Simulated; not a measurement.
# Calculated 14N nuclear quadrupole resonance for CuH₆BrN₂

Cell: a refined structure from the COD whose atoms were relaxed with PBE, the cell held.

Space group C2/c (No. 15); a = 6.6020, b = 12.8790, c = 5.8610 Å, β = 114.91°.

```
site  Wyckoff  site symmetry       x       y       z
  Cu       4a             -1  0.0000  0.0000  0.5000
  H3       8f              1  0.2940  0.8853  0.7877
  H7       8f              1  0.2731  0.8713  0.4952
 H11       8f              1  0.5957  0.3119  0.5889
  Br       4e              2  0.5000  0.1385  0.7500
   N       8f              1  0.1823  0.8797  0.6009
```

One atom of each set is listed; the run and its k-mesh use a cell of 20 atoms with edges of 7.24, 7.24, 5.86 Å.

All values are calculated (DFT, PBE, plane waves and PAW, scalar-relativistic, 420 eV cutoff, Γ-centred 5×5×5 k-points, Fermi–Dirac smearing 0.02 eV), not measured.

14N: I = 1, Q = 20.44 mb (year-2017 value). Static lattice, zero field.

Question: The simulated lines lie at 0.0554, 1.49, 1.54 MHz. What are |C_Q|, η and |V_zz| at N?

Answer: For I = 1 the lines are ν± = (3/4)|C_Q|(1 ± η/3) and ν₀ = |C_Q|η/2. Here |C_Q| = 2.02 MHz, η = 0.05 and |V_zz| = 4.09 × 10²¹ V/m². The calculation gives V_zz negative; the lines don't show the sign. The site has 3 H at 1.03 Å, 1 Cu at 1.90 Å.

The entry's hydrogen positions were far off; the other atoms hardly move on relaxation.

The relaxation (8 steps) took 2.3 min of wall time (2.3 min of CPU time) and 0.84 GiB at its peak, on 1 thread of AMD EPYC 7R13 Processor (Zen 3) (x86_64; 16 cores open to the job, memory cap 3.0 GiB, no GPU), a shared host with a load of 0.4 a core.
